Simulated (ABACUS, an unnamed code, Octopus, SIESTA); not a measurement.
**PBEsol band gap of 8 crystals in 4 set-ups**

The same calculation (PBEsol, Γ-centred k mesh with a spacing near 0.25 Å⁻¹, Fermi-Dirac smearing of 0.05 eV, no spin-orbit coupling) was run on each cell with:

- A: unnamed-code LAPW, all-electron LAPW, scalar-relativistic
- B: SIESTA, PseudoDojo 0.4 standard (PBEsol files), converted to PSML, in atomic orbitals (DZP)
- C: Octopus, pseudodojo_pbesol (PseudoDojo 0.4, PBEsol), on a real-space grid
- D: ABACUS, PseudoDojo NC SR 0.4.1 PBEsol standard, cutoffs 490 to 1401 eV

Gaps hold for the cell as given (a database cell, not always the measured one). They are the smaller of the mesh's gap and, where one was run, the band path's. † marks indirect gaps read on the mesh alone; where an edge lies between its points they come out too high, by up to a few tenths of an eV. Brackets give the space group and the cell's volume in Å³ per atom. Not every cell is the stable form of its formula. Spin polarisation and spin-orbit coupling are off unless named.

| crystal | A (eV) | B (eV) | C (eV) | D (eV) |
| --- | --- | --- | --- | --- |
| GaAs (F-43m; 22.59) | 0.446 | 0.588 | 0.441 | 0.441 |
| Si (Fd-3m; 20.16) | 0.522† | 0.515† | 0.518† | 0.518† |
| CdS (F-43m; 24.81) | 1.004 | 1.236 | 1.004 | 1.004 |
| TlI (Pm-3m; 36.99) | 1.520† | 1.525† | 1.519† | 1.522† |
| GaN (F-43m; 11.44) | 1.680 | 1.797 | 1.704 | 1.705 |
| Li2Se (Fm-3m; 18.05) | 2.841† | 2.989† | 2.843† | 2.844† |
| AlN (F-43m; 10.42) | 3.191† | 3.141† | 3.187† | 3.188† |
| CaO (Fm-3m; 13.89) | 3.552† | 3.546† | 3.561† | 3.562† |

Against the all-electron result, the mean absolute deviation is B 0.088, C 0.006, D 0.006 eV. The largest single deviation is +0.232 eV, for CdS in B. The figures use the values as printed. The all-electron reference has errors of its own basis, so a deviation may be partly its. The functional is the same throughout, so these differences measure potentials, basis sets and numerical settings.

Wall times with 2 to 3 atoms in the input: PBEsol single point in the unnamed code (8 runs), 2.3 to 37 s each on 1 to 2 threads. They ran on various AMD EPYC, Arm Neoverse and Intel Xeon processors. The times give a sense of scale. The hosts were shared, and the unnamed code was a development build.
